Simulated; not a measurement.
## AgI: equation of state with PBEsol

The system is AgI.

```
CELL_PARAMETERS angstrom
0.00000 3.23650 3.23650
3.23650 0.00000 3.23650
3.23650 3.23650 0.00000
ATOMIC_POSITIONS crystal
I 0.75000 0.75000 0.75000
Ag 0.00000 0.00000 0.00000
```

Measurements of this composition are mostly on another form, of space group No. 229.

- Program: an electronic-structure code
- Task: equation of state
- Functional: PBEsol
- Potentials or basis: built-in PAW
- Cutoff: 420 eV
- Density cutoff: 1680 eV
- k mesh: 7 × 7 × 7
- Occupations: fermi-dirac, width 0.05 eV
- Spin: no spin polarisation

```json
{
 "Equilibrium volume": "33.55 Å³/atom",
 "Bulk modulus": "34 GPa",
 "Pressure derivative of the bulk modulus": "5.4"
}
```

Energy against volume, from the lowest point:
| volume (Å³/atom) | energy (meV/atom) |
| --- | --- |
| 31.868 | 9.69 |
| 32.546 | 3.08 |
| 33.224 | 0.00 |
| 33.902 | 0.05 |
| 34.580 | 2.84 |
| 35.258 | 8.03 |
| 35.936 | 15.35 |

All runs of the series together: 33 s on 2 threads of Intel(R) Xeon(R) Processor @ 2.50GHz (Skylake/Cascade Lake) (shared host).

The run has no spin-orbit coupling, so splittings on I are missing.
